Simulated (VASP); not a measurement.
The system is LaTe.

```
La Te
1.0
     0.00000    3.21800    3.21800
     3.21800    0.00000    3.21800
     3.21800    3.21800    0.00000
La Te
1 1
Direct
  0.00000 0.00000 0.00000
  0.50000 0.50000 0.50000
```

| Quantity | Value |
| --- | --- |
| Program | VASP 6.6.1 |
| Task | relaxation of cell and atoms |
| Functional | PBE |
| Potentials or basis | VASP PAW PBE potentials, release 54 (La, Te) |
| Cutoff | 600 eV |
| k mesh | 7 × 7 × 7 |
| Occupations | fermi-dirac, width 0.05 eV |
| Spin | no spin polarisation |

At the start: pressure 1.3 GPa; volume 33.32 Å³/atom.

Problem. Where does the relaxation end?

Solution. Over 3 steps the energy falls by 3.1 meV/atom and the volume is 34.09 Å³/atom (+2.3 %); space group Fm-3m (No. 225, to 0.05 Å).

Step by step:
```tsv
step	energy change (eV)	largest force (eV/Å)	pressure (GPa)	volume (Å³)
1	0.0000	0.0000	1.32	66.65
2	-0.0031	0.0000	-0.87	69.33
3	-0.0062	0.0000	0.01	68.19
```

Final structure:
```
CELL_PARAMETERS angstrom
0.00000 3.24262 3.24262
3.24262 0.00000 3.24262
3.24262 3.24262 0.00000
ATOMIC_POSITIONS crystal
La 0.00000 0.00000 0.00000
Te 0.50000 0.50000 0.50000
```

Timing: the PBE cell relaxation behind this (2 atoms in its input) took 91 s of wall time on one MPI rank of Intel Xeon Platinum 8375C (Ice Lake). The command was `mpirun -np 1 vasp_std > vasp.out`. The host was shared with other jobs.
